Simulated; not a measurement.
# ZrN: the cost of one run

Program: an electronic-structure code. Level of theory: DFT LDA, scalar-relativistic, plane waves, PAW. These are calculated values, not measurements.

19 further runs of the same task are left out: 1 for a known fault of the program, 18 set aside as unsound or not needed.

## Step 1: Starting point

It takes space group Fm-3m (No. 225, cubic). Conventional cell: a = 4.525 Å, b = 4.525 Å, c = 4.525 Å, α = 90.00°, β = 90.00°, γ = 90.00°. Zr (site symmetry m-3m) is surrounded by 6 N at 2.26 Å. N (site symmetry m-3m) is surrounded by 6 Zr at 2.26 Å.

As a file:

```xyz
2
Lattice="0.0000 2.2626 2.2626 2.2626 0.0000 2.2626 2.2626 2.2626 0.0000" Properties=species:S:1:pos:R:3 pbc="T T T"
Zr    0.0000    0.0000    0.0000
N     2.2626    2.2626    2.2626
```

It is the result of an earlier relaxation at this level (volume 11.58 Å³/atom; gap on the mesh: none (metal)).

## Step 2: Plan of the line

The energy is mapped over volume and the cell's shape.

- volume per atom: 7 values from 10.19 to 12.97 Å³
- c/a of the conventional cell: 7 values from 0.886 to 1.128

Nothing else is relaxed (symmetry fixes all fractional coordinates). Energies count from the relaxed crystal. Points are written as (first, second).

## Step 3: Point (10.19 Å³, 0.961)

The input, input.yaml:

```yaml
crystal:
  lattice:
    - [0.0, 2.197454108, 2.1108744162]
    - [2.197454108, 0.0, 2.1108744162]
    - [2.197454108, 2.197454108, 0.0]
  atoms:
    - { symbol: Zr, position: [0.0, 0.0, 0.0] }
    - { symbol: "N", position: [0.5, 0.5, 0.5] }
basis:
  ecutwfc: 520.0
kpoints:
  mp_grid: { grid: [18, 18, 18] }
hamiltonian:
  xc: lda
  pseudopotentials: { kind: paw, paw: { folder: soft_1 } }
scf:
  occupations: { method: gaussian, width: 0.15 }
output:
  forces: true
  stress: true
  eigenvalues: true
```

Started as:

```console
> dft run input.yaml --threads 1 --pin off --max-ram 2048MiB --backend cpu --events-out ev --progress --plain --runs-dir out
```

Q: Estimate wall time and peak memory on 1 thread of Arm Neoverse N1, shared host.

About 16 s, with a peak of 0.42 GiB.
